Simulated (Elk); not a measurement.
# Semilocal against TB-mBJ bands of PbSe (Fm-3m)

```yaml
crystal:
  lattice:
    - [0.00000, 3.06065, 3.06065]
    - [3.06065, 0.00000, 3.06065]
    - [3.06065, 3.06065, 0.00000]
  atoms:
    - { symbol: Pb, position: [0.00000, 0.00000, 0.00000] }
    - { symbol: Se, position: [0.50000, 0.50000, 0.50000] }
```

The conventional cell has a = 6.121 Å, b = 6.121 Å, c = 6.121 Å, α = 90.00°, β = 90.00°, γ = 90.00°. Pb (atom 1) is surrounded by 6 Se at 3.06 Å. Se (atom 2) is surrounded by 6 Pb at 3.06 Å.

Unless marked otherwise, the numbers come from LDA, all-electron APW+lo in Elk 11.2.3 with local patches, scalar-relativistic. k mesh 6×6×6, Fermi-Dirac smearing of 0.027 eV, RKmax 7.5. Cell and positions are as listed in the database, not relaxed.

(1) The LDA gap on a 12×12×12 mesh is 0.185 eV. What does the TB-mBJ potential give (12×12×12 mesh)?

(2) How do the optical peaks compare (independent particles; heights depend on the line widths given, and the highest peak can be another feature in each run)?

(3) How do the band masses compare? Directions are Cartesian, branches that no parabola fits are left out, and branches are counted from each run's own edge, so equal numbers needn't be the same band.

(4) On TB-mBJ bands, with local fields and a 10×10×10 mesh, what does TDDFT give with the bootstrap kernel?

Results:

(1) 0.842 eV with c = 1.239; the least direct gap is 0.842 eV.

(2) LDA:

```json
{"Window top": "30 eV", "Line width": "0.1361 eV", "Further gaussian width": "0.3 eV", "Highest loss peak energy x": "14.93 eV", "Highest loss peak height x": "2.478", "Highest eps2 peak energy x": "2.303 eV", "Highest eps2 peak height x": "35.74"}
```

TB-mBJ:

```json
{
  "Window top": "30 eV",
  "Line width": "0.1361 eV",
  "Further gaussian width": "0.3 eV",
  "Highest loss peak energy x": "15.55 eV",
  "Highest loss peak height x": "2.514",
  "Highest eps2 peak energy x": "3.016 eV",
  "Highest eps2 peak height x": "25.65"
}
```

(3) LDA:

```json
{
 "Band gap": "0.1848 eV"
}
```

```tsv
side	k a (r.l.u.)	k b (r.l.u.)	k c (r.l.u.)	direction	number	level from edge (eV)	band mass (mₑ)
valence	0.5	0	0	110	1	0	-0.0952
conduction	0.5	0	0	110	1	0	0.111
valence	0.5	0	0	111	1	0	-0.0938
conduction	0.5	0	0	111	1	0	0.106
```

TB-mBJ:

```
Band gap : 0.8419 eV
```

```tsv
side	k a (r.l.u.)	k b (r.l.u.)	k c (r.l.u.)	direction	number	level from edge (eV)	band mass (mₑ)
valence	0.5	0	0	100	1	0	-0.144
conduction	0.5	0	0	100	1	0	0.179
valence	0.5	0	0	001	1	0	-0.144
conduction	0.5	0	0	001	1	0	0.179
valence	0.5	0	0	110	1	0	-0.114
conduction	0.5	0	0	110	1	0	0.161
valence	0.5	0	0	111	1	0	-0.123
conduction	0.5	0	0	111	1	0	0.166
```

(4) 

* Window top: 30 eV
* Line width: 0.1361 eV
* Further gaussian width: 0.3 eV
* Highest loss peak energy x: 15.02 eV
* Highest loss peak height x: 2.18
* Highest eps2 peak energy x: 2.879 eV
* Highest eps2 peak height x: 25.25

Known limits: no spin-orbit coupling on heavy atoms; TB-mBJ has no energy functional, levels alone carry meaning; two errors of opposite sign act on the gap: semilocal levels put it low, and leaving out spin-orbit coupling puts it high by tenths of an eV; this read-out of Elk was held against a second program or published values on a few crystals only; spectra summed at the mesh points alone; narrow gap on a mesh point, low-energy response too large; TB-mBJ tends to narrow bands, so its masses often come out heavy; local fields cut at few waves.

Timing: 8 timed runs behind this (inputs of 2 atoms) needed 9.6 s to 42 min of wall time each (median 17 s), on one thread of Arm Neoverse V1. Launch command: `OMP_NUM_THREADS=1 elk`. The hosts were shared, so the times are rough.
